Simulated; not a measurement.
## CuO (Tenorite): the effect of functional

The system is CuO (Tenorite).

```xyz
4
Lattice="2.3727 -1.7338 0.0000 2.3727 1.7338 0.0000 -0.8612 0.0000 5.1244" Properties=species:S:1:pos:R:3 pbc="T T T"
Cu    0.7557   -0.8669    2.5622
Cu    1.1863    0.8669    0.0000
O     1.7268    0.2830    3.8433
O     2.1574   -0.2830    1.2811
```

The cell isn't the ideal one: volume scaled by 1.04.

Alike in all runs:

| Item | Value |
| --- | --- |
| Program | unnamed code |
| Task | single point |
| Potentials or basis | all-electron LAPW, scalar-relativistic |
| Cutoff | 395 eV (chosen from the basis error) |
| Basis error allowed | 0.002 eV/atom |
| k mesh | 10 × 10 × 5 |
| Occupations | fermi-dirac, width 0.05 eV |
| Spin | no spin polarisation |

```csv
functional,pressure (GPa),largest force (eV/Å)
LDA,?,?
PBEsol,-8.9,0.47
r2SCAN,-7.9,0.40
```

Question: What does the run with functional LDA give?

Answer: Pressure -15.2 GPa; largest force 0.57 eV/Å.

Caveats: the run has no spin polarisation.

Wall time of the runs with 4 atoms in the input: LDA single point, 43 s; PBEsol single point, 43 s; r2SCAN single point, 47 s. They ran on 2 threads of Arm Neoverse V2. The times give a sense of scale, and aren't a controlled comparison. The hosts were shared with other jobs. The program was a development build.
